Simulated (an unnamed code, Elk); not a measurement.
YP: levels along high-symmetry lines

```
Y P
1.0
     0.00000    2.83100    2.83100
     2.83100    0.00000    2.83100
     2.83100    2.83100    0.00000
Y P
1 1
Direct
  0.50000 0.50000 0.50000
  0.00000 0.00000 0.00000
```

Atoms are numbered in the order listed.

The cell is COD entry 1537922, as deposited and not checked against the literature; nothing was relaxed.

Method: Elk 11.2.3 with local patches, DFT, PBE, all-electron APW+lo, Dirac cores, scalar-relativistic bands with second-variational spin-orbit coupling.

Settings: a Γ-centred 10×10×10 k mesh, Fermi–Dirac smearing of 0.0544 eV, R·Kmax = 8 on the mean sphere radius, lmax = 10, no spin polarisation; Elk's stock basis has no local orbital for empty d or f shells, so empty levels can lie too high; the unnamed code's LAPW agrees with Elk's plain run of this crystal in finding no gap (where the two part, Elk's levels and gaps are left out); second-variational spin–orbit splittings of p shells run somewhat low.

Points in fractions of the reciprocal vectors of this cell: Γ (0, 0, 0), X (0.5, 0, 0.5), U (0.625, 0.25, 0.625), K (0.375, 0.375, 0.75), L (0.5, 0.5, 0.5), W (0.5, 0.25, 0.75). The path joins them by straight lines in the order Γ–X–U–K–Γ–L–W–X; legs that retrace an earlier one aren't tabulated. Energies are in eV from the Fermi level.

Task: List the levels at K between -5 and 5 eV.

Result: -2.61 (×2), -2.47 (×2), -1.40 (×2), 1.47 (×2), 4.45 (×2), 4.77 (×2), 4.96 (×2).

Task: List the levels at W between -5 and 5 eV.

Result: -2.30 (×2), -2.26 (×2), -2.23 (×2), 2.95 (×2), 2.97 (×2), 4.15 (×2).

Task: List the levels at Γ between -5 and 5 eV.

Result: 0.34 (×2), 0.44 (×4), 1.52 (×4), 1.56 (×2), 2.27 (×4), 4.50 (×2).

Task: What is the band gap?

Result: none: bands cross the Fermi level, a metal.

Wall time of the runs with 2 atoms in the input: unnamed code, 12 s on one thread (processor not recorded). Some hosts were shared with other jobs. The unnamed code was a development build.
